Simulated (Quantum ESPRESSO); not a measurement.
# FeO2 under changes of volume

One of the cells (12.715 Å³/atom); the others are scaled copies at fixed shape and fractional positions:

```
CELL_PARAMETERS angstrom
1.49585 0.86363 4.92114
-1.49585 0.86363 4.92114
0.00000 -1.72726 4.92114
ATOMIC_POSITIONS crystal
Fe 0.50000 0.50000 0.50000
O 0.23208 0.23208 0.23208
O 0.76792 0.76792 0.76792
```

The cell comes from a database or a generator and needn't be the stable form of this composition.

```yaml
Program: Quantum ESPRESSO 7.5
Functional: PBEsol
Potentials_or_basis: GBRV 1.5 PBEsol
Cutoff: 762 eV
Density_cutoff: 6095 eV
k_mesh: 10 × 10 × 10
Occupations: fermi-dirac, width 0.05 eV
Spin: collinear spin, ferromagnetic start
Starting_moments: "[3.0, 0.0, 0.0] μB"
```

```csv
volume (Å³/atom),energy over the lowest point (meV/atom),pressure (GPa),largest force (eV/Å)
11.952,0.00,-18.1,1.050
12.206,30.50,-20.4,1.260
12.461,64.58,-22.4,1.450
12.715,101.84,-24.2,1.624
12.969,141.54,-25.7,1.780
13.224,183.43,-27.0,1.920
13.478,?,?,?
```

**Question.** What does the run at 13.478 Å³/atom give?

**Answer.** Energy over the lowest point 227.38 meV/atom; pressure -28.1 GPa; largest force 2.046 eV/Å.

Worked out: A Birch-Murnaghan fit of order 3 (a polynomial in V^(-2/3)) to the other rows has no minimum within the range. It gives 226.88 meV/atom at 13.478 Å³/atom, against the run's 227.38, and -dE/dV = -27.9 GPa, against -28.1.

Energies are extrapolated to zero smearing.

Caveats: a cell with one magnetic atom can't hold antiferromagnetic order, which such compounds often take; forces of over 1 eV/Å show positions far from the minimum, so gaps and moduli don't describe the material at rest.

Run times: 7 timed runs behind this (PBEsol single point; inputs of 3 atoms) took 3.8 to 4.2 min of wall time each (median 4 min), on 2 MPI ranks of AMD EPYC 7R43 (Zen 3). Launch command: `OMP_NUM_THREADS=1 mpirun -n 2 pw.x -nk 2 -in pw.in > pw.out`. The hosts were shared with other jobs, which can slow a run.
